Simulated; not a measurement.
**Stress against strain in Rh**

```
CELL_PARAMETERS angstrom
0.00000 1.90155 1.90155
1.90155 0.00000 1.90155
1.90155 1.90155 0.00000
ATOMIC_POSITIONS crystal
Rh 0.00000 0.00000 0.00000
```

The conventional cell has a = 3.803 Å, b = 3.803 Å, c = 3.803 Å, α = 90.00°, β = 90.00°, γ = 90.00°. Rh (atom 1) has 12 Rh at 2.69 Å as nearest neighbours.

The cell comes from COD entry 9008482, which wasn't checked; take it as a given geometry.

The calculation used an electronic-structure code, DFT, PBE, all-electron LAPW, scalar-relativistic.

Numerical set-up: a Γ-centred 16×16×16 k mesh, Fermi–Dirac smearing of 0.08 eV, basis error target 1 meV/atom, no spin polarisation.

The strain is applied along the Cartesian axes of the cell as listed (the other components stay zero). Fractional coordinates are held (clamped ions).

σ is the change of stress from the unstrained cell, whose pressure is 5.98 GPa (positive in compression); in σ tension is positive, so slopes are stress–strain coefficients at that pressure. In a metal the k mesh adds noise.

Only quantities that a quadratic follows smoothly over the whole series are listed; rougher ones are left out.

```tsv
εxx = εyy	σzz (GPa)	σxx (GPa)
-0.0300	-14.51	-23.47
-0.0200	-9.16	-14.73
-0.0100	-4.34	-6.94
0.0000	0.00	0.00
0.0100	3.90	6.16
0.0300	10.56	16.43
```

**Question.** Fit the series and read off the stiffness at zero strain.

**Answer.** Least-squares fits y = p0 + p1 x + p2 x² to the rows give σzz (GPa): p1 = 417, p2 = -2200; σxx (GPa): p1 = 663, p2 = -3900. So 2 C12 = 417 GPa and C11 + C12 = 663 GPa.

**Question.** One run, at εxx = εyy = 0.0200, is withheld. Predict its row.

**Answer.** The fits give 7.47, 11.72; the run gave 7.41, 11.61.

Timing: 7 timed runs behind this took 13 to 33 s of wall time each (median 30 s), on one thread of Arm Neoverse V1 (where recorded). Launch command of the longest: `dft run input.yaml --threads 1 --pin off --max-ram 3072MiB --backend cpu --events-out ev --progress --plain --runs-dir out`. Some hosts were shared, and the program was a development build.
